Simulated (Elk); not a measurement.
## Au: equation of state with LDA

Crystal: Au.

```
CELL_PARAMETERS angstrom
-1.65727 1.65727 1.65727
1.65727 -1.65727 1.65727
1.65727 1.65727 -1.65727
ATOMIC_POSITIONS crystal
Au 0.00000 0.00000 0.00000
```

This isn't the form of Au at room conditions, which is fcc.

| Property | Result |
| --- | --- |
| Program | Elk 11.2.3 (patched build) |
| Task | equation of state |
| Functional | LDA |
| Potentials or basis | APW+lo converged |
| rgkmax | 10 |
| k mesh | 11 × 11 × 11 |
| Occupations | fermi-dirac, width 0.05 eV |
| Spin | no spin polarisation |
| Muffin-tin radii | Au 2.54 bohr |
| gmaxvr | 20 |
| lmaxapw | 10 |
| lmaxo | 8 |
| nrmtscf | 1.5 |
| nxlo | 2 |
| lorbcnd | yes |
| nempty | 8 |
| epspot | 1e-06 |
| epsengy | 1e-05 |
| maxscl | 120 |
| tforce | yes |

The equilibrium volume is 16.63 Å³/atom (rough: see the caveat). The bulk modulus is 184 GPa (rough).

Energy against volume, from the lowest point:
| volume (Å³/atom) | energy (meV/atom) |
| --- | --- |
| 17.115 | 0.00 |
| 17.479 | 14.79 |
| 17.843 | 36.12 |
| 18.207 | 63.18 |
| 18.571 | 95.14 |
| 18.935 | 131.34 |
| 19.299 | 171.16 |

All runs of the series together: 120 s on 2 threads of Arm Neoverse V2, on a shared host.

Caveat: the minimum lies near or beyond the end of the volumes run. Spin-orbit coupling is left out, which matters for the levels of Au.
